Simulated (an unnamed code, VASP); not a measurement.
## Two plane-wave programs on Li

File INCAR:

```
PREC = Accurate
ENCUT = 520
EDIFF = 1E-8
ISMEAR = -1
SIGMA = 0.08
LREAL = False
LASPH = True
NELM = 80
ALGO = Normal
ISIF = 2
LWAVE = False
LCHARG = False
GGA = PE
LEFG = True
NBANDS = 8
```

File KPOINTS:

```
Automatic mesh
0
Gamma
  13 13 13
```

File POSCAR:

```
Li
1.0
   -0.0660600000      2.1689700000      2.1689700000
    2.1689700000     -0.0660600000      2.1689700000
    2.1689700000      2.1689700000     -0.0660600000
Li
1
Direct
    0.0000000000      0.0000000000      0.0000000000
```

Input for the unnamed code:

```yaml
crystal:
  lattice:
    - [-0.06606, 2.16897, 2.16897]
    - [2.16897, -0.06606, 2.16897]
    - [2.16897, 2.16897, -0.06606]
  atoms:
    - { symbol: Li, position: [0.0, 0.0, 0.0] }
kpoints:
  mp_grid: { grid: [13, 13, 13] }
scf:
  occupations: { method: fermi_dirac, width: 0.08 }
hamiltonian:
  xc: pbe
  pseudopotentials: { kind: paw }
output:
  forces: true
  stress: true
  eigenvalues: true
  efg: { contact_densities: true }
  write_density: true
  write_potential: true
  elf: true
  volumetric_format: npy
```

Change from the starting cell: equal xy, yz and zx shear strains of -3 %, PAW files.

Alike in both runs: task electric field gradients; functional PBE; k mesh 13 × 13 × 13; occupations fermi-dirac, width 0.08 eV; no spin polarisation.

```csv
,VASP,unnamed code
version,VASP 6.6.1,unnamed code
potentials or method,"VASP PAW PBE potentials, release 64 (Li_sv)","PAW with the unnamed code's default frozen-core files, scalar-relativistic"
plane-wave cutoff (eV),520,420
valence electrons in the cell,3,3
```

```tsv
	VASP	unnamed code	unnamed code less VASP
Vzz of the field gradient on the site that differs most (V/Å²)	0.2	0.2	-0.02
```

With one functional, cell and mesh, what is left measures potentials, basis and numerics.

Cost of the runs:

|  | unnamed code | VASP |
| --- | --- | --- |
| wall time | 2 s | not given |
| run on | 1 thread | 1 core |
| processor | Intel Xeon Platinum 8488C (Sapphire Rapids) | Intel Xeon Platinum 8259CL (Skylake/Cascade Lake) |
| launch command | `dft run input.yaml --threads 1 --pin off --max-ram 3072MiB --backend cpu --events-out ev --progress --plain --runs-dir out` | `mpirun -np 1 vasp_std > vasp.out` |

Each run was timed once on a host shared with other jobs, which can slow it. A time includes anything else that the run computed. The unnamed code was a development build.
